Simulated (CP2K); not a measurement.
**NbRh in CP2K: convergence with r cutoff**

Input of the first run (r cutoff 6); the others differ in this setting and in those tied to it:

The input nbrh_converge.inp:

```
&GLOBAL
  PROJECT nbrh_converge
  RUN_TYPE ENERGY_FORCE
  PRINT_LEVEL LOW
&END GLOBAL
&FORCE_EVAL
  METHOD QS
  STRESS_TENSOR ANALYTICAL
  &DFT
    BASIS_SET_FILE_NAME BASIS_MOLOPT_UZH
    POTENTIAL_FILE_NAME POTENTIAL_UZH
    &MGRID
      CUTOFF 450
      REL_CUTOFF 60
      NGRIDS 4
    &END MGRID
    &QS
      METHOD GPW
      EPS_DEFAULT 1.0E-9
    &END QS
    &KPOINTS
      SCHEME MONKHORST-PACK 7 7 5
      GAMMA_CENTERED T
      SYMMETRY T
      SYMMETRY_BACKEND SPGLIB
    &END KPOINTS
    &SCF
      SCF_GUESS ATOMIC
      EPS_SCF 1.0E-6
      MAX_SCF 100
      ADDED_MOS 16
      CHOLESKY OFF
      EPS_EIGVAL 1.0E-7
      &DIAGONALIZATION ON
        ALGORITHM STANDARD
      &END DIAGONALIZATION
      &MIXING ON
        METHOD BROYDEN_MIXING
        ALPHA 0.4
        BETA 1.5
        NBUFFER 8
      &END MIXING
      &SMEAR ON
        METHOD FERMI_DIRAC
        ELECTRONIC_TEMPERATURE [K] 580.226
      &END SMEAR
    &END SCF
    &XC
      &XC_FUNCTIONAL PBE
      &END XC_FUNCTIONAL
      &VDW_POTENTIAL
        POTENTIAL_TYPE PAIR_POTENTIAL
        &PAIR_POTENTIAL
          TYPE DFTD3(BJ)
          REFERENCE_FUNCTIONAL PBE
          PARAMETER_FILE_NAME dftd3.dat
          R_CUTOFF 6
        &END PAIR_POTENTIAL
      &END VDW_POTENTIAL
    &END XC
    &PRINT
      &KPOINTS ON
      &END KPOINTS
      &MULLIKEN ON
      &END MULLIKEN
      &MO ON
        ENERGIES T
        OCCUPATION_NUMBERS T
        &EACH
          QS_SCF 0
        &END EACH
        ADD_LAST NUMERIC
      &END MO
    &END PRINT
  &END DFT
  &SUBSYS
    &CELL
      A 2.8420000000 0.0000000000 0.0000000000
      B 0.0000000000 2.8420000000 0.0000000000
      C 0.0000000000 0.0000000000 3.8090000000
      PERIODIC XYZ
    &END CELL
    &COORD
      Rh  1.4210000000 1.4210000000 1.9045000000
      Nb  0.0000000000 0.0000000000 0.0000000000
    &END COORD
    &KIND Rh
      BASIS_SET DZVP-MOLOPT-PBE-GTH-q17
      POTENTIAL GTH-PBE-q17
    &END KIND
    &KIND Nb
      BASIS_SET DZVP-MOLOPT-PBE-GTH-q13
      POTENTIAL GTH-PBE-q13
    &END KIND
    &PRINT
      &ATOMIC_COORDINATES ON
      &END ATOMIC_COORDINATES
      &CELL ON
      &END CELL
    &END PRINT
  &END SUBSYS
  &PRINT
    &FORCES ON
    &END FORCES
    &STRESS_TENSOR ON
    &END STRESS_TENSOR
  &END PRINT
&END FORCE_EVAL
```

Potentials or basis: POTENTIAL_UZH Rh GTH-PBE-q17, Nb GTH-PBE-q13; DZVP-MOLOPT-PBE-GTH basis.

The run is started by

```bash
$ OMP_NUM_THREADS=1 cp2k.psmp -i nbrh_converge.inp -o nbrh_converge.out
```

Hardware: 1 thread of Arm Neoverse V2 (shared host).

Q: The values tried are 6, 8, 10, 13, 17, 22, 30, loosest first. From which on does the pressure stay within 0.1 GPa of the tightest run that finished?

A: From 10 on.

```csv
r cutoff,"energy less the tightest run, at zero smearing (meV/atom)",pressure (GPa),SCF cycles,CPU time (s),peak memory (GiB)
6,16.75,3.23,14,43,0.3
8,6.98,3.02,14,43,0.3
10,3.33,2.94,14,43,0.3
13,1.45,2.90,14,43,0.3
17,0.57,2.89,14,43,0.3
22,0.19,2.88,14,43,0.31
30,0.00,2.87,14,44,0.31
```

Against the tightest run, the energy stays within 1 meV/atom from 17 on. The tightest run that finished is the yardstick and may itself not be fully converged.

Caveat, for the tightest run too: the basis of atomic orbitals isn't converged, which shifts pressures, moduli and gaps; pairwise dispersion overbinds metals, which lowers pressure and volume.
